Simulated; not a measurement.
BiTeBr:

```xyz
3
Lattice="4.3096 0.0000 0.0000 -2.1548 3.7322 0.0000 0.0000 0.0000 6.8078" Properties=species:S:1:pos:R:3 pbc="T T T"
Bi    0.0000    0.0000    0.0419
Te    0.0000    2.4882    1.7764
Br    2.1548    1.2441    4.9896
```

The cell is a database's computed one.

Base run:

| Item | Value |
| --- | --- |
| Program | unnamed code |
| Functional | PBEsol |
| Potentials or basis | all-electron LAPW, scalar-relativistic |
| Cutoff | 210 eV |
| Density cutoff | 841 eV |
| Basis error allowed | 0.001 eV/atom |
| k mesh | 7 × 7 × 4 |
| Occupations | fermi-dirac, width 0.05 eV |
| Spin | no spin polarisation |

Its results: band gap on the k mesh 1.22 eV, direct; pressure -1.1 GPa; largest force 0.111 eV/Å.

Q: After a change of settings the same cell gave: band gap on the k mesh 1.15 eV, direct; pressure -2.2 GPa; largest force 0.178 eV/Å. Which change was it?
A. basis error allowed from 0.001 eV/atom to 0.002 eV/atom
B. functional from PBEsol to LDA; basis error allowed from 0.001 eV/atom to 0.002 eV/atom
C. potentials or basis from all-electron LAPW, scalar-relativistic to all-electron PAW datasets made for the crystal
D. potentials or basis from all-electron LAPW, scalar-relativistic to all-electron LAPW, inner shells corrected to Dirac's equation; basis error allowed from 0.001 eV/atom to 0.002 eV/atom

A: B.

Caveats: spin-orbit coupling is left out, which as a rule narrows the gap of such compounds by several tenths of an eV; an odd mesh through Γ misses points on the zone boundary, where band edges often lie (some runs); this functional lacks dispersion, which binds the layers, so the pressure and a relaxed spacing across them are unreliable (some runs).

Not every run made on this cell is shown here.

Wall-clock times with 3 atoms in the input: LDA band structure, 27 s; PBEsol single point, 32 s; PBEsol band structure (5 runs), 10 to 43 s each. They ran on 2 threads of various Arm Neoverse and Intel Xeon processors. Launch command: `dft run input.yaml --threads 2 --pin off --max-ram 8192MiB --backend cpu --events-out ev --progress --plain --runs-dir out`. The times give a sense of scale, and aren't a controlled comparison. The hosts were shared, so the times are rough. The program was a development build.
